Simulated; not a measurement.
**TaN: substituted relatives**

The structure type of TaN is kept and its elements are changed: Ta → Nb; Ta → V. Wanted are volume, gap and formation energy of each.

Program: an electronic-structure code. Level of theory: DFT r2SCAN, scalar-relativistic, plane waves, PAW. These are calculated values, not measurements.

5 further runs of the same task are left out: 5 set aside as unsound or not needed.

**1. The system as given**

It takes space group Fm-3m (No. 225, cubic). The conventional cell has a = 4.397 Å, b = 4.397 Å, c = 4.397 Å, α = 90.00°, β = 90.00°, γ = 90.00°. Around Ta (site symmetry m-3m) lie 6 N at 2.20 Å. N (site symmetry m-3m) has 6 Ta at 2.20 Å as nearest neighbours.

Structure file:

```xyz
2
Lattice="0.0000 2.1983 2.1983 2.1983 0.0000 2.1983 2.1983 2.1983 0.0000" Properties=species:S:1:pos:R:3 pbc="T T T"
Ta    2.1983    2.1983    2.1983
N     0.0000    0.0000    0.0000
```

This cell was relaxed beforehand with the same method: volume 10.62 Å³/atom, gap on the mesh none (metal).

**2. Ta → Nb: the starting cell**

NbN starts from the relaxed positions of TaN, with all lengths scaled by 0.983, a guess from tabulated radii.

**3. A first look at the start (NbN)**

input.yaml

```yaml
crystal:
  lattice:
    - [0.0, 2.1619308656, 2.1619308656]
    - [2.1619308656, 0.0, 2.1619308656]
    - [2.1619308656, 2.1619308656, 0.0]
  atoms:
    - { symbol: Nb, position: [0.5, 0.5, 0.5] }
    - { symbol: "N", position: [0.0, 0.0, 0.0] }
basis:
  ecutwfc: 500
kpoints:
  mp_grid: { grid: [8, 8, 8] }
hamiltonian:
  xc: r2scan
scf:
  occupations: { method: gaussian, width: 0.1 }
output:
  forces: true
  stress: true
  eigenvalues: true
```

Launch:

```console
$ dft run input.yaml --threads 1 --pin off --max-ram 2560MiB --backend cpu --events-out ev --progress --plain --runs-dir out
```

The log of the run, shortened:

```text
[...]
SCF converged after 7 iterations
Free energy (F): -4950.553721 eV
[...]
E sigma→0 (E₀):  -4950.551057 eV
Entropy (-TS):   -0.005329 eV (-2.665 meV/atom)
Fermi energy:    21.902530 eV
[...]
--- Forces (eV/Å), atoms counted from 1 ---
  atom   1  Nb     0.00000000    -0.00000000    -0.00000000
  atom   2  N     -0.00000000     0.00000000    -0.00000000
[...]
--- Stress (GPa, compression-positive) ---
       22.336629       0.000000      -0.000000
        0.000000      22.336629      -0.000000
       -0.000000      -0.000000      22.336629
  P = ⅓ Tr σ = 22.3366 GPa (223.366 kbar)
--- Band table (eV; the first three rows and the last of 29) ---
  k-point 0: bands = ["-36.4744", "-11.3464", "-11.3464", "-11.3464", "2.8008", "18.0548", "18.0548", "18.0548", "19.6490", "19.6490", "19.6490", "21.7977", "21.7977", "25.9299", "31.7758", "46.0714", "46.0714"]
[...]
```

Run time: 2.4 s. Hardware: 1 thread of Arm Neoverse V1, shared host; peak memory 0.32 GiB.

From the probe: pressure 22.3 GPa, largest force 0.00 eV/Å, gap on this mesh none (metal). With stress or forces this large, a rough relaxation on a coarse mesh goes ahead of the careful one.

**4. Coarse relaxation (NbN)**

input.yaml: that of step 3 with these lines changed.

```diff
@@ -20 +20,6 @@
   eigenvalues: true
+relax:
+  adjacent_minimum: "off"
+  f_tol: 0.05
+  max_steps: 60
+  cell: { stress_tol: 0.5 }
```

Launch:

```console
$ dft run input.yaml --threads 1 --pin off --max-ram 2560MiB --backend cpu --events-out ev --progress --plain --runs-dir out
```

The log of the run:

```text
Warning: RAYON_NUM_THREADS=1 ignored (pool sized by the plan → 1); use --threads N
Engine: dft, aarch64-unknown-linux-gnu
Pseudopotentials: kind: paw
Pseudopotential: Nb, paw, valence charge 13, recommended cutoff 500 eV (meta_gga), Nb.paw
Pseudopotential: N, paw, valence charge 5, recommended cutoff 500 eV (meta_gga), N.paw
Functional definition: r2SCAN
  parameter k0 = 0.174
  parameter k1 = 0.065
  parameter a1 = 4.9479
  exchange = r2scan_x(k0 = k0, k1 = k1, a1 = a1)
  correlation = r2scan_c
Crystal: 2 atoms, lattice volume = 20.209 Å³
Basis set: ecut = 500 eV, 531 PW (Γ), exchange–correlation on 96×96×96 points (64 copies of the dense FFT grid, shifted against one another)
Bands: 13, of which v1, the nominal top of the filled ones, is band 9 counted from 1 (8 counted from 0)
Symmetry: 48 space group operations
Space group: Fm-3m (ITA 225), of the structure as read, at distance tolerance 2.7e-5 Å
k-points: 29 of 512
Non-local potential: Nb, projectors of the file, l = 0: 3, l = 1: 2, l = 2: 2, l = 3: 1
Non-local potential: N, projectors of the file, l = 0: 2, l = 1: 2, l = 2: 1
PAW form: soft (Blöchl's): semilocal exchange-correlation on the pseudo side does not see the compensation charge
PAW frozen core: Nb, regenerated for the run's functional (the file was generated under x = pbe(κ = 0.804, μ = 0.2195149727645171), c = pbe(β = 0.06672455060314922))
PAW frozen core: N, regenerated for the run's functional (the file was generated under x = pbe(κ = 0.804, μ = 0.2195149727645171), c = pbe(β = 0.06672455060314922))
PAW one-centre angular grid: Nb, 590 points (default); XC on 160 Gauss nodes
PAW one-centre angular grid: N, 302 points (default); XC on 160 Gauss nodes
Initial density: superposition of atomic densities (neutral atoms: chi_scale 0, normalization atom), corrected by the library's trained network
Initial wavefunctions: pseudopotential atomic-orbital guess
Functional: x = r2scan, c = r2scan; τ floored in thin density (d = 2e-4 eV/Å³)
SCF iter   1: F=—  HF=-4950.522629 eV  |F-HF|=—  |Δ(HF+E_count)|=         —  Δρ=1.40e-2  dr2=4.12e-2  dr2_τ=1.63e-1  ethr=1.77e-3  ⟨swp⟩=5.4  Hψ=4706  notcnv=0  defer=2
automatic band count: the SCF goes on with 17 bands, as 13 were too few: the levels above may hold too much charge
preconditioner: auto → none  [insulator: Δε(μ)=0.206 eV  Ē_g=16.538 eV  σ=0.100 eV  W_gap=0.82  n_scr=8 (ndim 8)  ℏωp=26.1 eV  f_vac=0.000  D(μ)=0.83/eV (n_scr^D=8)  ε∞_Penn≈3.5]
SCF iter   2: F=—  HF=-4950.555972 eV  |F-HF|=—  |Δ(HF+E_count)|=   3.33e-2  Δρ=9.84e-3  dr2=1.35e-2  dr2_τ=4.67e-3  ethr=2.29e-4  ⟨swp⟩=2.0  Hψ=1025  notcnv=0  defer=77
SCF iter   3: F=—  HF=-4950.553309 eV  |F-HF|=—  |Δ(HF+E_count)|=   2.66e-3  Δρ=4.07e-3  dr2=1.29e-3  dr2_τ=1.40e-4  ethr=7.50e-5  ⟨swp⟩=2.3  Hψ=581  notcnv=0  defer=77
SCF iter   4: F=—  HF=-4950.553770 eV  |F-HF|=—  |Δ(HF+E_count)|=   4.62e-4  Δρ=1.07e-3  dr2=2.05e-4  dr2_τ=3.27e-5  ethr=7.15e-6  ⟨swp⟩=2.0  Hψ=565  notcnv=0  defer=77
SCF iter   5: F=—  HF=-4950.553727 eV  |F-HF|=—  |Δ(HF+E_count)|=   4.30e-5  Δρ=3.49e-4  dr2=2.64e-5  dr2_τ=1.16e-6  ethr=1.14e-6  ⟨swp⟩=1.8  Hψ=498  notcnv=0  defer=77
SCF iter   6: F=—  HF=-4950.553721 eV  |F-HF|=—  |Δ(HF+E_count)|=   6.06e-6  Δρ=2.30e-5  dr2=5.91e-8  dr2_τ=1.64e-8  ethr=5.56e-10  ⟨swp⟩=7.7  Hψ=2651  notcnv=0
SCF iter   7: F=-4950.553721 eV  HF=-4950.553721 eV  |F-HF|=2.19e-9  |Δ(HF+E_count)|=   6.68e-8  Δρ=7.87e-6  dr2=1.09e-8  dr2_τ=6.70e-10  ethr=3.28e-10  ⟨swp⟩=2.1  Hψ=1473  notcnv=0
SCF 1 converged in 7 iterations: F = -4950.553721 eV  dr2 = 1.09e-8
relax step   1: F+E_penalty+E_count = -4950.55372113 eV  Δ(F+E_penalty+E_count) = +0.000e0 eV  max|allowed force component| = 2.100e-29 eV/Å  Δτ_max = 0.0000 Å  P = +22.337 GPa  Ω = 20.209 Å³  (7 SCF iters, dr2 threshold 1.00e-7 eV, accepted)
Crystal: 2 atoms, lattice volume = 21.803 Å³
Basis set: ecut = 500 eV, 537 PW (Γ), exchange–correlation on 96×96×96 points (64 copies of the dense FFT grid, shifted against one another)
Bands: 17, of which v1, the nominal top of the filled ones, is band 9 counted from 1 (8 counted from 0)
Initial density: handed on by an earlier stage of this run
Initial wavefunctions: those handed on with the density
iter 1 solved again at ethr=1.94e-4 eV; its pass at ethr=3.10e-3 eV (dr2=3.50e-2 eV) is discarded
SCF iter   1: F=—  HF=-4950.492420 eV  |F-HF|=—  |Δ(HF+E_count)|=         —  Δρ=1.20e-2  dr2=3.49e-2  dr2_τ=1.18e-1  ethr=1.94e-4  ⟨swp⟩=1.4  Hψ=3180  notcnv=0
preconditioner: auto → none  [insulator: Δε(μ)=0.100 eV  Ē_g=15.404 eV  σ=0.100 eV  W_gap=0.51  n_scr=8 (ndim 8)  ℏωp=25.1 eV  f_vac=0.000  D(μ)=1.58/eV (n_scr^D=14)  ε∞_Penn≈3.7]
SCF iter   2: F=—  HF=-4950.632902 eV  |F-HF|=—  |Δ(HF+E_count)|=   1.40e-1  Δρ=6.78e-3  dr2=9.82e-3  dr2_τ=3.70e-3  ethr=1.94e-4  ⟨swp⟩=2.1  Hψ=938  notcnv=0
SCF iter   3: F=—  HF=-4950.631005 eV  |F-HF|=—  |Δ(HF+E_count)|=   1.90e-3  Δρ=2.66e-3  dr2=1.26e-3  dr2_τ=1.15e-4  ethr=5.45e-5  ⟨swp⟩=2.2  Hψ=640  notcnv=0
SCF iter   4: F=—  HF=-4950.631461 eV  |F-HF|=—  |Δ(HF+E_count)|=   4.56e-4  Δρ=2.48e-3  dr2=1.38e-3  dr2_τ=1.16e-4  ethr=7.02e-6  ⟨swp⟩=2.9  Hψ=837  notcnv=0
SCF iter   5: F=—  HF=-4950.631179 eV  |F-HF|=—  |Δ(HF+E_count)|=   2.82e-4  Δρ=1.12e-3  dr2=2.97e-4  dr2_τ=4.36e-6  ethr=7.02e-6  ⟨swp⟩=1.0  Hψ=494  notcnv=0
SCF iter   6: F=—  HF=-4950.631122 eV  |F-HF|=—  |Δ(HF+E_count)|=   5.61e-5  Δρ=3.45e-4  dr2=2.75e-5  dr2_τ=4.64e-7  ethr=1.65e-6  ⟨swp⟩=1.1  Hψ=473  notcnv=0
SCF iter   7: F=—  HF=-4950.631117 eV  |F-HF|=—  |Δ(HF+E_count)|=   5.54e-6  Δρ=5.88e-5  dr2=8.03e-7  dr2_τ=1.62e-8  ethr=1.53e-7  ⟨swp⟩=1.9  Hψ=568  notcnv=0
SCF iter   8: F=-4950.631117 eV  HF=-4950.631117 eV  |F-HF|=2.48e-8  |Δ(HF+E_count)|=   1.51e-7  Δρ=1.29e-5  dr2=3.62e-8  dr2_τ=1.71e-9  ethr=1.11e-9  ⟨swp⟩=5.9  Hψ=2009  notcnv=0
SCF 2 converged in 8 iterations: F = -4950.631117 eV  dr2 = 3.62e-8
relax step   2: F+E_penalty+E_count = -4950.63111671 eV  Δ(F+E_penalty+E_count) = -7.740e-2 eV  max|allowed force component| = 9.039e-30 eV/Å  Δτ_max = 0.0000 Å  P = -4.744 GPa  Ω = 21.803 Å³  energy of the carried Pulay correction = -1.173e-3 eV  (8 SCF iters, dr2 threshold 2.00e-7 eV, accepted)
Crystal: 2 atoms, lattice volume = 21.506 Å³
iter 1 solved again at ethr=5.67e-6 eV; its pass at ethr=3.10e-3 eV (dr2=1.02e-3 eV) is discarded
SCF iter   1: F=—  HF=-4950.631017 eV  |F-HF|=—  |Δ(HF+E_count)|=         —  Δρ=2.02e-3  dr2=9.41e-4  dr2_τ=3.56e-3  ethr=5.67e-6  ⟨swp⟩=2.0  Hψ=2728  notcnv=0
preconditioner: auto → none  [insulator: Δε(μ)=0.140 eV  Ē_g=15.710 eV  σ=0.100 eV  W_gap=0.66  n_scr=8 (ndim 8)  ℏωp=25.3 eV  f_vac=0.000  D(μ)=1.24/eV (n_scr^D=14)  ε∞_Penn≈3.6]
SCF iter   2: F=—  HF=-4950.636243 eV  |F-HF|=—  |Δ(HF+E_count)|=   5.23e-3  Δρ=1.09e-3  dr2=2.35e-4  dr2_τ=9.26e-5  ethr=5.23e-6  ⟨swp⟩=2.0  Hψ=729  notcnv=0
SCF iter   3: F=—  HF=-4950.636207 eV  |F-HF|=—  |Δ(HF+E_count)|=   3.68e-5  Δρ=4.57e-4  dr2=3.66e-5  dr2_τ=3.31e-6  ethr=1.31e-6  ⟨swp⟩=2.2  Hψ=643  notcnv=0
SCF iter   4: F=—  HF=-4950.636223 eV  |F-HF|=—  |Δ(HF+E_count)|=   1.64e-5  Δρ=4.27e-4  dr2=4.26e-5  dr2_τ=3.60e-6  ethr=2.03e-7  ⟨swp⟩=3.0  Hψ=772  notcnv=0
SCF iter   5: F=—  HF=-4950.636216 eV  |F-HF|=—  |Δ(HF+E_count)|=   7.28e-6  Δρ=2.11e-4  dr2=1.08e-5  dr2_τ=1.32e-7  ethr=2.03e-7  ⟨swp⟩=1.0  Hψ=493  notcnv=0
SCF iter   6: F=—  HF=-4950.636214 eV  |F-HF|=—  |Δ(HF+E_count)|=   1.86e-6  Δρ=6.87e-5  dr2=1.13e-6  dr2_τ=1.72e-8  ethr=6.01e-8  ⟨swp⟩=1.0  Hψ=493  notcnv=0
SCF iter   7: F=-4950.636214 eV  HF=-4950.636214 eV  |F-HF|=2.17e-8  |Δ(HF+E_count)|=   2.10e-7  Δρ=1.18e-5  dr2=3.34e-8  dr2_τ=6.13e-10  ethr=1.11e-9  ⟨swp⟩=2.4  Hψ=1536  notcnv=0
SCF 3 converged in 7 iterations: F = -4950.636214 eV  dr2 = 3.34e-8
relax step   3: F+E_penalty+E_count = -4950.63621368 eV  Δ(F+E_penalty+E_count) = -5.097e-3 eV  max|allowed force component| = 9.039e-30 eV/Å  Δτ_max = 0.0000 Å  P = -0.476 GPa  Ω = 21.506 Å³  energy of the carried Pulay correction = -9.610e-4 eV  (7 SCF iters, dr2 threshold 2.00e-7 eV, accepted)
Initial wavefunctions: pseudopotential atomic-orbital guess (no wavefunctions were taken with the density)
iter 1 solved again at ethr=7.85e-9 eV; its pass at ethr=3.10e-3 eV (dr2=1.41e-6 eV) is discarded
SCF iter   1: F=—  HF=-4950.637182 eV  |F-HF|=—  |Δ(HF+E_count)|=         —  Δρ=2.37e-4  dr2=1.20e-6  dr2_τ=1.03e-5  ethr=7.85e-9  ⟨swp⟩=3.3  Hψ=3936  notcnv=0
preconditioner: auto → none  [insulator: Δε(μ)=0.134 eV  Ē_g=15.689 eV  σ=0.100 eV  W_gap=0.64  n_scr=8 (ndim 8)  ℏωp=25.3 eV  f_vac=0.000  D(μ)=1.28/eV (n_scr^D=14)  ε∞_Penn≈3.6]
SCF iter   2: F=—  HF=-4950.637188 eV  |F-HF|=—  |Δ(HF+E_count)|=   6.69e-6  Δρ=1.18e-4  dr2=3.16e-7  dr2_τ=5.93e-7  ethr=6.67e-9  ⟨swp⟩=2.7  Hψ=764  notcnv=0
SCF iter   3: F=—  HF=-4950.637191 eV  |F-HF|=—  |Δ(HF+E_count)|=   2.62e-6  Δρ=4.33e-5  dr2=4.20e-7  dr2_τ=6.49e-8  ethr=1.76e-9  ⟨swp⟩=2.7  Hψ=722  notcnv=0
SCF iter   4: F=-4950.637191 eV  HF=-4950.637191 eV  |F-HF|=4.30e-9  |Δ(HF+E_count)|=   6.37e-8  Δρ=5.44e-6  dr2=1.21e-9  dr2_τ=9.46e-10  ethr=1.11e-11  ⟨swp⟩=3.4  Hψ=1793  notcnv=0
SCF 4 converged in 4 iterations: F = -4950.637191 eV  dr2 = 1.21e-9
relax step   4: F+E_penalty+E_count = -4950.63719087 eV  Δ(F+E_penalty+E_count) = -9.772e-4 eV  max|allowed force component| = 1.969e-29 eV/Å  Δτ_max = 0.0000 Å  P = -0.473 GPa  Ω = 21.506 Å³  stress off target by 4.73e-1 GPa  SCF on the basis re-selected at this cell (its energy is not comparable with the rows above)  (4 SCF iters)
basis re-selected at this cell: Δ(F+E_penalty+E_count) = -9.772e-4 eV, ΔP = +0.003 GPa vs the last step (what re-selecting the basis moved, of the pressure what is left beyond the Pulay correction that the steps carried, after the strain that the cell walked since its last selection, with what the two solves' SCF thresholds leave and, on support functions, any second-order correction that the steps lacked; it is no measure of the basis error at this ecutwfc). This SCF's stress stands 4.73e-1 GPa from its target on what of the cell is left free (relax.cell.stress_tol is 5.00e-1 GPa) and its largest allowed force component is 1.97e-29 eV/Å (relax.f_tol is 5.00e-2 eV/Å): within both
SCF converged after 4 iterations
Free energy (F): -4950.637191 eV
Harris-Foulkes:  -4950.637191 eV  (|F-HF|=4.30e-9)
Internal energy: -4950.630782 eV  (E = F + TS)
E sigma→0 (E₀):  -4950.633987 eV
Entropy (-TS):   -0.006409 eV (-3.204 meV/atom)
Fermi energy:    20.457815 eV
--- Per-component energies (eV) ---
  E_band       = -28.533373
  E_kinetic    = 527.766024
  E_local      = -731.195421  (includes V_loc(G=0)·N_el)
  E_nonlocal   = 163.099309
  E_hartree    = 220.933306
  E_xc         = -230.791714
  E_vxc        = -322.689376  (∫ρ·V_xc dr)
  E_paw        = -3218.460289  (= ΣΔE_a)
  E_vpaw       = -126.766973  (= ΣTr[D̂ρ^β])
  E_aug_tail   = 0.000016  (compensation charges beyond the density's cutoff)
  E_vtau       = 19.386389  (kinetic-family band-sum trace: ∫τ·v_τ [+ j·A + Jᵃ·Aᵃ] dr)
  E_ewald      = -1681.760019
  E_core_change = -0.221995  (= ΣΔE_core)
  E_smearing   = -0.006409  (= −TS)
  E_closure    = 0.000000  (closes the sum)
  Σ components = -4950.637191   (vs F -4950.637191, Δ=0.00e0)
--- Forces (eV/Å), atoms counted from 1 ---
  atom   1  Nb     0.00000000    -0.00000000     0.00000000
  atom   2  N     -0.00000000     0.00000000    -0.00000000
  max |Σ_I F_I| component: 3.85e-29 eV/Å
--- Stress (GPa, compression-positive) ---
       -0.473230      -0.000000      -0.000000
       -0.000000      -0.473230      -0.000000
       -0.000000      -0.000000      -0.473230
  P = ⅓ Tr σ = -0.4732 GPa (-4.732 kbar)
--- Band table (eV; the first three rows and the last of 29) ---
  k-point 0: bands = ["-37.9457", "-12.8877", "-12.8877", "-12.8877", "1.7714", "16.8102", "16.8102", "16.8102", "18.3788", "18.3788", "18.3788", "20.3585", "20.3585", "23.9101", "30.3980", "43.4991", "43.4991"]
  k-point 1: bands = ["-37.9261", "-13.0527", "-12.9007", "-12.9007", "2.0979", "15.4113", "15.7465", "15.7465", "18.8584", "18.8584", "19.0268", "21.7011", "21.7011", "24.7879", "31.3446", "41.0797", "41.8040"]
  k-point 2: bands = ["-37.8785", "-13.4330", "-12.9319", "-12.9319", "2.9149", "13.3249", "14.3277", "14.3277", "19.9174", "19.9174", "19.9250", "24.1229", "24.1229", "26.3332", "32.9204", "38.1888", "38.1888"]
  k-point 28: bands = ["-37.7663", "-13.4831", "-13.4831", "-13.2638", "3.0699", "13.4363", "14.1211", "14.1211", "20.2935", "20.2935", "23.1605", "23.9059", "25.1339", "32.7714", "32.7714", "32.8354", "37.0980"]
--- Relaxed structure (3 steps of the walk, 3 accepted, 1 SCFs on fresh bases) ---
  F+E_penalty+E_count = -4950.63719087 eV   max|allowed force component| = 1.969e-29 eV/Å   (the final SCF, on the basis selected at the relaxed cell)
  cell:  # Å, volume = 21.5056 Å³
    - [-5.095372032895591e-34, 2.207194386980763, 2.207194386980763]
    - [2.207194386980763, -4.012605475905277e-33, 2.207194386980763]
    - [2.207194386980763, 2.207194386980763, -3.6049757132736294e-33]
  atoms:
    - { symbol: Nb, position: [0.5, 0.5, 0.5] }
    - { symbol: N, position: [-1.34553640596009e-35, 1.0903484668985817e-35, 1.4151331166130597e-35] }
```

It took 8.1 s on 1 thread of Arm Neoverse V1, shared host; peak memory 0.34 GiB.

Relaxation path:

```
step  E - E(step 1) (eV/cell)  largest force component (eV/Å)  pressure (GPa)  volume (Å³)
   1                   0.0000                          0.0000           22.34        20.21
   2                  -0.0774                          0.0000           -4.74        21.80
   3                  -0.0825                          0.0000           -0.48        21.51
   4                  -0.0835                          0.0000           -0.47        21.51
```

Step 1 is the start. Step 4 repeats the geometry before it on a plane-wave basis chosen anew for that cell, so its energy need not be comparable with the rows above.

Lengths and angles in the start's conventional setting:

|  | before | after | change |
| --- | --- | --- | --- |
| a (Å) | 4.324 | 4.414 | +2.1 % |
| b (Å) | 4.324 | 4.414 | +2.1 % |
| c (Å) | 4.324 | 4.414 | +2.1 % |
| volume (Å³/atom) | 10.10 | 10.75 | +6.4 % |
| shortest distance (Å) | 2.162 | 2.207 | +2.1 % |
| space group (0.01 Å) | Fm-3m | Fm-3m | same |

The run keeps the 48 symmetry operations of the start, so it could not have lowered the symmetry.

[end of part 1 of 4]
